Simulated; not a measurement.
InGaN2:

```
In Ga N
1.0
     3.39929    0.00000    0.00000
    -1.69964    2.94387    0.00000
     0.00000    0.00000    5.55161
In Ga N
1 1 2
Direct
  0.00000 0.00000 0.99840
  0.66667 0.33333 0.49536
  0.00000 0.00000 0.60222
  0.66667 0.33333 0.14562
```

The cell comes from a database or a generator and needn't be the stable form of this composition.

| Quantity | Value |
| --- | --- |
| Program | unnamed code |
| Task | single point |
| Functional | PBEsol |
| Potentials or basis | all-electron LAPW, scalar-relativistic |
| Cutoff | 426 eV (chosen from the basis error) |
| Basis error allowed | 0.001 eV/atom |
| k mesh | 9 × 9 × 5 |
| Occupations | fermi-dirac, width 0.05 eV |
| Spin | no spin polarisation |

On this cell: pressure -5.2 GPa; largest force 0.062 eV/Å; band gap on the k mesh 0.19 eV, direct.

The same run follows on a disturbed copy (atoms moved at random, drawn with an rms of 0.05 Å):

```
In Ga N
1.0
     3.39929    0.00000    0.00000
    -1.69964    2.94387    0.00000
     0.00000    0.00000    5.55161
In Ga N
1 1 2
Direct
  0.99160 0.99699 0.99553
  0.66612 0.31575 0.49121
  0.01377 0.01119 0.59958
  0.67098 0.33996 0.14601
```

Problem. What does the disturbed cell give?

Solution. The energy moves by +9.5 meV/atom; pressure -4.9 GPa; largest force 0.589 eV/Å; band gap on the k mesh 0.18 eV, direct.

Forces on the atoms (eV/Å):
```
In   0.291  0.293  0.014
Ga  -0.038  0.532  0.250
N   -0.045 -0.487  0.135
N   -0.207 -0.338 -0.399
```

Stress tensor (GPa, compression positive):
```
-5.88 -0.63 -0.59
-0.63 -4.87 -0.92
-0.59 -0.92 -3.97
```

Caveats: spin-orbit coupling is left out, which moves the levels of the heavy elements.

The runs don't all hold the same shells in valence.

Run times: of two timed runs behind this (PBEsol single point; inputs of 4 atoms), the shorter took 43 s of wall time and the longer 3.3 min, on 2 threads of Arm Neoverse V2. Launch command: `dft run input.yaml --threads 2 --pin off --max-ram 8192MiB --backend cpu --events-out ev --progress --plain --runs-dir out`. The hosts were shared, and the program was a development build.
